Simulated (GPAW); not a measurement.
## PbO (Litharge): relaxation of cell and atoms with PBEsol+D4

Crystal: PbO (Litharge).

```xyz
4
Lattice="3.9900 0.0000 0.0000 0.0000 3.9900 0.0000 0.0000 0.0000 5.0100" Properties=species:S:1:pos:R:3 pbc="T T T"
Pb    1.9950    0.0000    3.8076
Pb    0.0000    1.9950    1.2024
O     1.9950    1.9950    0.0000
O     0.0000    0.0000    0.0000
```

```
Program             : GPAW 26.7.0
Task                : relaxation of cell and atoms
Functional          : PBEsol
Dispersion          : D4
Potentials or basis : PAW data sets generated in the run's folder for this functional
Cutoff              : 800 eV
Basis               : pw
k mesh              : 4 × 4 × 4
Occupations         : fermi-dirac, width 0.05 eV
Spin                : no spin polarisation
Maxiter             : 150
Optimizer           : BFGS
Fmax                : 0.01 eV/Å
Max steps           : 100
```

```yaml
Relaxed_volume: 18.91 Å³/atom
Relaxed_cell: a = 3.960 Å, b = 3.960 Å, c = 4.822 Å, α = 90.00°, β = 90.00°, γ = 90.00°
Space_group_after_relaxing_to_0.05_Å: P4/nmm (No. 129)
Energy_gained_by_relaxing: 6.3 meV/atom
Ionic_steps: 9
Pressure_after_relaxing: 0.0 GPa
Band_gap_on_the_k_mesh: 0.96 eV, indirect (least direct gap 2.09 eV)
Dispersion_energy_per_atom: -0.168 eV
```

The path:
```
step  energy change (eV)  largest force (eV/Å)  pressure (GPa)  volume (Å³)
   1              0.0000                0.3924           -2.75        79.76
   2             -0.0080                0.2562           -2.18        79.47
   3             -0.0170                0.1111           -0.57        78.61
   4             -0.0175                0.1059           -0.54        78.53
   5             -0.0218                0.0062           -0.01        77.00
   6             -0.0219                0.0042           -0.02        76.99
   7             -0.0249                0.0937           -0.35        75.81
   8             -0.0253                0.0364           -0.17        75.77
   9             -0.0254                0.0008            0.00        75.64
```

Final structure:
```
Pb O
1.0
     3.96049    0.00000    0.00000
     0.00000    3.96049    0.00000
     0.00000    0.00000    4.82232
Pb O
2 2
Direct
  0.50000 0.00000 0.75479
  0.00000 0.50000 0.24521
  0.50000 0.50000 0.00000
  0.00000 0.00000 0.00000
```

Levels at points of the mesh, in eV from the valence-band top:
| k point | band 18 | band 19 | band 20 | band 21 | band 22 | band 23 |
| --- | --- | --- | --- | --- | --- | --- |
| (0.00, 0.00, 0.00) | -1.77 | -1.77 | 0.00 | 2.55 | 5.50 | 5.50 |
| (0.00, 0.00, 0.50) | -1.80 | -1.80 | -0.95 | 1.93 | 3.75 | 3.75 |
| (0.50, 0.00, 0.00) | -3.16 | -1.75 | -1.75 | 3.53 | 3.53 | 6.65 |
| (0.50, 0.00, 0.50) | -3.11 | -0.99 | -0.99 | 3.19 | 3.19 | 6.19 |
| (0.50, 0.50, 0.00) | -1.62 | -1.12 | -1.12 | 0.96 | 0.96 | 5.32 |
| (0.50, 0.50, 0.50) | -2.37 | -1.13 | -1.13 | 3.40 | 3.40 | 5.03 |

It took 3.2 min on 1 thread of Intel(R) Xeon(R) 6975P-C (Granite Rapids), on a shared host, peak memory 0.3 GiB.

Caveat: the k mesh is coarse; the real-space grid changes only in steps as the cell moves; spin-orbit coupling is left out, which as a rule narrows the gap of such compounds by several tenths of an eV. A k mesh can miss the band edges.
